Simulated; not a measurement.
## SnP: convergence with xc grid

SnP:

```
CELL_PARAMETERS angstrom
0.00000 2.77934 2.77934
2.77934 0.00000 2.77934
2.77934 2.77934 0.00000
ATOMIC_POSITIONS crystal
Sn 0.50000 0.50000 0.50000
P 0.00000 0.00000 0.00000
```

The cell comes from a database or a generator and needn't be the stable form of this composition.

| Quantity | Value |
| --- | --- |
| Program | unnamed code |
| Task | convergence study |
| Functional | PBEsol |
| Potentials or basis | all-electron LAPW, scalar-relativistic |
| Cutoff | 192 eV (chosen from the basis error) |
| Basis error allowed | 0.001 eV/atom |
| k mesh | 8 × 8 × 8 |
| Occupations | fermi-dirac, width 0.05 eV |
| Spin | no spin polarisation |

These are the settings of the first run; the series varies xc grid, with any setting tied to it.

Hardware: 1 thread of Intel(R) Xeon(R) Platinum 8488C (Sapphire Rapids) (shared host).

```csv
xc grid,"energy less the tightest run, at zero smearing (meV/atom)",SCF cycles,CPU time (s),peak memory (GiB)
1,0.00,9,4.6,0.32
2,0.00,9,5,0.31
3,0.00,9,5.5,0.32
4,0.00,9,5.8,0.32
```

Against the tightest run, the energy stays within 1 meV/atom from 1 on. The tightest run that finished is the yardstick and may itself not be fully converged.
